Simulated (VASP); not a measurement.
A run of VASP 6.6.1 is set up as follows.

Contents of INCAR:

```
PREC = Accurate
ENCUT = 520
EDIFF = 1E-7
ISMEAR = -1
SIGMA = 0.05
LREAL = F
LASPH = T
NELM = 100
ALGO = Normal
ISIF = 2
LWAVE = F
LCHARG = F
GGA = PE
NBANDS = 46
```

The input KPOINTS:

```
regular mesh
0
Gamma
  6 6 6
```

File POSCAR:

```
ZrO2
1.0
    5.4206002078      0.0000000000      0.0000000000
   -1.9380668938      5.0684057274      0.0000000000
   -1.7099167322     -2.4858155556      4.8865885436
Zr O
3 6
Direct
    0.5000000000      0.0000000000      0.0000000000
    0.6825390900      0.8171148100      0.4996640800
    0.3174609100      0.1828851900      0.5003359200
    0.3264416600      0.8266123100      0.2304471500
    0.8739744400      0.0316541100      0.2855448000
    0.4645998700      0.6253270700      0.7121068200
    0.1260255600      0.9683458900      0.7144552000
    0.5354001300      0.3746729300      0.2878931800
    0.6735583400      0.1733876900      0.7695528500
```

Potentials or basis: VASP PAW PBE potentials, release 64 (Zr_sv, O).

Launch:

```console
$ cat potpaw_PBE.64/Zr_sv/POTCAR potpaw_PBE.64/O/POTCAR > POTCAR
$ mpirun -np 1 vasp_std > vasp.out
```

(1) Predict the band gap on the k mesh.

(2) Predict the largest force.

(3) What does it give for the pressure?

Results:

(1) 4.06 eV, indirect (least direct gap 4.44 eV).

(2) 0.186 eV/Å.

(3) 2.6 GPa.

The PBE single point behind this (9 atoms in its input) took 7.7 min of wall time on one MPI rank of AMD EPYC 9R45 (Zen 5). The host was shared, so the time is rough.
